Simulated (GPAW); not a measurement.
ZrO2:

```
Zr O
1.0
     5.26000    0.00000    0.00000
     0.00000    5.06800    0.00000
     0.00000    0.00000    5.07700
Zr O
4 8
Direct
  0.53000 0.73300 0.25000
  0.47000 0.26700 0.75000
  0.03000 0.26700 0.25000
  0.97000 0.73300 0.75000
  0.72900 0.46300 0.50000
  0.27100 0.53700 0.00000
  0.22900 0.53700 0.50000
  0.77100 0.46300 0.00000
  0.86100 0.93200 0.39400
  0.13900 0.06800 0.89400
  0.36100 0.06800 0.39400
  0.63900 0.93200 0.89400
```

Measurements of this composition are mostly on another form, of space group No. 14.

Base run:

```yaml
Program: GPAW 26.7.0
Functional: PBE
Potentials_or_basis: GPAW PAW data sets (gpaw-data 1.2.1)
Cutoff: 800 eV
Basis: pw
k_mesh: 4 × 4 × 4
Occupations: fermi-dirac, width 0.05 eV
Spin: no spin polarisation
Hubbard_terms: Zr d U = 2 eV
```

Its results: band gap on the k mesh 4.37 eV, indirect (least direct gap 4.50 eV); pressure 8.5 GPa; largest force 0.209 eV/Å.

Problem. The run is repeated on the same cell with these changes: hubbard terms from Zr d U = 2 eV to none. What comes out?

Solution. Band gap on the k mesh 3.87 eV, indirect (least direct gap 4.00 eV); pressure 4.2 GPa; largest force 0.238 eV/Å.

The U term pushes filled and empty states of the shell apart.

Not every run made on this cell is shown here.

Wall time of the runs with 12 atoms in the input: PBE+U single point, 8.7 min on one thread of Arm Neoverse V2; PBE band structure, 27 min on one thread of Intel Xeon at 2.7 GHz. The times give a sense of scale, and aren't a controlled comparison. The hosts were shared with other jobs.
